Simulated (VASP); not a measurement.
A calculation with VASP 6.6.1 of Mn4N (ASE script, structure from a P1 CIF):

Contents of run.py:

```python
from ase.calculators.vasp import Vasp
from ase.dft.bandgap import bandgap
from ase.io import read

atoms = read('Mn4N.cif')
atoms.set_initial_magnetic_moments([4.0, 4.0, 4.0, 4.0, 0.0])
calc = Vasp(
    directory='calc',
    xc='lda',
    pp='LDA',
    setups='minimal',
    prec='Accurate',
    encut=500,
    ediff=1e-06,
    ismear=0,
    sigma=0.05,
    lreal=False,
    lasph=True,
    nelm=150,
    algo='Normal',
    isif=2,
    lwave=False,
    lcharg=False,
    ispin=2,
    lorbit=11,
    lmaxmix=4,
    kpts=[7, 7, 7],
    gamma=True,
)
atoms.calc = calc

print('energy (eV):', atoms.get_potential_energy())
print('free energy (eV):', atoms.get_potential_energy(force_consistent=True))
print('forces (eV/A):')
print(atoms.get_forces())
print('stress (eV/A^3, Voigt):', atoms.get_stress())
print('Fermi level (eV):', calc.get_fermi_level())
print('moment (muB):', atoms.get_magnetic_moment())
print('site moments (muB):', atoms.get_magnetic_moments())
gap, top, bottom = bandgap(calc)
print('band gap (eV):', gap, 'from (spin, k, band)', top, 'to', bottom)
```

Mn4N.cif

```cif
data_Mn4N
_cell_length_a 3.86700000
_cell_length_b 3.86700000
_cell_length_c 3.86700000
_cell_angle_alpha 90.00000000
_cell_angle_beta 90.00000000
_cell_angle_gamma 90.00000000
_space_group_name_H-M_alt 'P1'
_space_group_name_Hall 'P 1'
_space_group_IT_number 1
loop_
_space_group_symop_operation_xyz
'x,y,z'
loop_
_atom_site_label
_atom_site_type_symbol
_atom_site_symmetry_multiplicity
_atom_site_Wyckoff_symbol
_atom_site_fract_x
_atom_site_fract_y
_atom_site_fract_z
_atom_site_occupancy
Mn1 Mn 1 a 0.5000000000 0.5000000000 0.0000000000 1
Mn2 Mn 1 a 0.5000000000 0.0000000000 0.5000000000 1
Mn3 Mn 1 a 0.0000000000 0.5000000000 0.5000000000 1
Mn4 Mn 1 a 0.5000000000 0.5000000000 0.5000000000 1
N1 N 1 a 0.0000000000 0.0000000000 0.0000000000 1
```

Potentials or basis: VASP PAW LDA potentials, release 64 (Mn, N).

Run with:

```sh
$ python run.py
```

**Question.** Write the same calculation in another form: native input, structure from a POSCAR.

**Answer.** As run:

The input INCAR:

```
PREC = Accurate
ENCUT = 500
EDIFF = 1E-6
ISMEAR = 0
SIGMA = 0.05
LREAL = F
LASPH = T
NELM = 150
ALGO = Normal
ISIF = 2
LWAVE = F
LCHARG = F
ISPIN = 2
MAGMOM = 4 4 4 4 0
LORBIT = 11
LMAXMIX = 4
NBANDS = 28
```

File KPOINTS:

```
Automatic mesh
0
Gamma
  7 7 7
```

POSCAR

```
Mn4N
1.0
    3.8670000000      0.0000000000      0.0000000000
    0.0000000000      3.8670000000      0.0000000000
    0.0000000000      0.0000000000      3.8670000000
Mn N
4 1
Direct
    0.5000000000      0.5000000000      0.0000000000
    0.5000000000      0.0000000000      0.5000000000
    0.0000000000      0.5000000000      0.5000000000
    0.5000000000      0.5000000000      0.5000000000
    0.0000000000      0.0000000000      0.0000000000
```

Potentials or basis: VASP PAW LDA potentials, release 64 (Mn, N).

Launch:

```console
$ cat potpaw_LDA.64/Mn/POTCAR potpaw_LDA.64/N/POTCAR > POTCAR
$ mpirun -np 1 vasp_std > vasp.out
```

Both were run:

|  | ASE script, structure from a P1 CIF | native input, structure from a POSCAR |
| --- | --- | --- |
| Pressure | 20.6 GPa | 20.6 GPa |
| Band gap on the k mesh | none (metal or under the smearing width) | none (metal or under the smearing width) |
| Net moment | 5.00 μB per cell | 5.00 μB per cell |
| Site moments | Mn +1.73, -0.35; N -0.03 μB | Mn +1.73, -0.35; N -0.03 μB |
| Valence electrons inside the program's atomic spheres | Mn 6.09, 7.23; N 3.30 | Mn 6.09, 7.23; N 3.30 |

Keys that steer only the numerical path or the files written may differ.

Caveat: so large a pressure means that the cell lies far from this level's equilibrium, or that cutoff or potentials fall short; only a ferromagnetic start was run, and an antiferromagnetic order may lie lower in energy.

Timing: of two timed runs behind this (LDA single point; inputs of 5 atoms), the shorter needed 88 s of wall time and the longer 95 s, on one MPI rank of Intel Xeon Platinum 8488C (Sapphire Rapids). The hosts were shared, so the times are rough.
